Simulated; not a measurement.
## GaAs: structures and pressure

The calculation used an electronic-structure code, DFT PBE, scalar-relativistic, plane waves, PAW. Settings: cutoff 420 eV, Γ-centred meshes no coarser than 0.19 Å⁻¹ for metals and 0.3 Å⁻¹ for insulators (2π included), Gaussian smearing.

All energies are static (0 K, no zero-point motion). Larger cells and other orderings weren't all tried, so the list isn't exhaustive. The k mesh leaves about 4 meV/atom of noise in metals.  Against the elements the lowest lies at -0.35 eV/atom.

5 of the 8 relaxed structures, chosen for unlike contacts. Contacts of a pair count up to 1.25 times its shortest distance.

```
cell  type or group                          contacts  shortest Ga–As (Å)  V (Å³/atom)  gap on mesh (eV)  ΔE (meV/atom)
   A         P4/mmm  Ga: 4 Ga + 2 As; As: 2 Ga + 4 As                2.72        20.18              0.00            421
   B      rock salt                Ga: 6 As; As: 6 Ga                2.70        19.59              0.00            327
   C    CuPt (L1_1)  Ga: 6 Ga + 6 As; As: 6 Ga + 6 As                3.05        19.47              0.00            588
   D    CuAu (L1_0)  Ga: 6 Ga + 8 As; As: 8 Ga + 6 As                2.95        19.38              0.00            539
   E    zinc blende                Ga: 4 As; As: 4 Ga                2.49        23.71              0.16              0
```

With H = E + PV at fixed volumes, which structure takes over first under pressure?

Enthalpies over E in meV/atom, with 1 GPa Å³ = 6.24 meV:

```
P (GPa)     B    A    D    C
      0   327  421  539  588
      6   172  289  377  429
     20  -188  -18   -1   59
```

B (rock salt) crosses zero first, at 327 / (6.24 × 4.12) = 13 GPa. This holds only while the pressure stays small beside the bulk moduli; compression, and phases that weren't computed, would shift it.

Cost: 19 of the runs behind this (inputs of 2 to 16 atoms) took 3.1 s to 5.2 min of wall time each (median 35 s), on 1 to 4 threads of various AMD EPYC, Arm Neoverse and Intel Xeon processors (where recorded). Launch command of the longest: `dft run input.yaml --threads 1 --pin off --max-ram 2560MiB --backend cpu --events-out ev --progress --plain --runs-dir out`. Some hosts were shared with other jobs. The program was a development build.
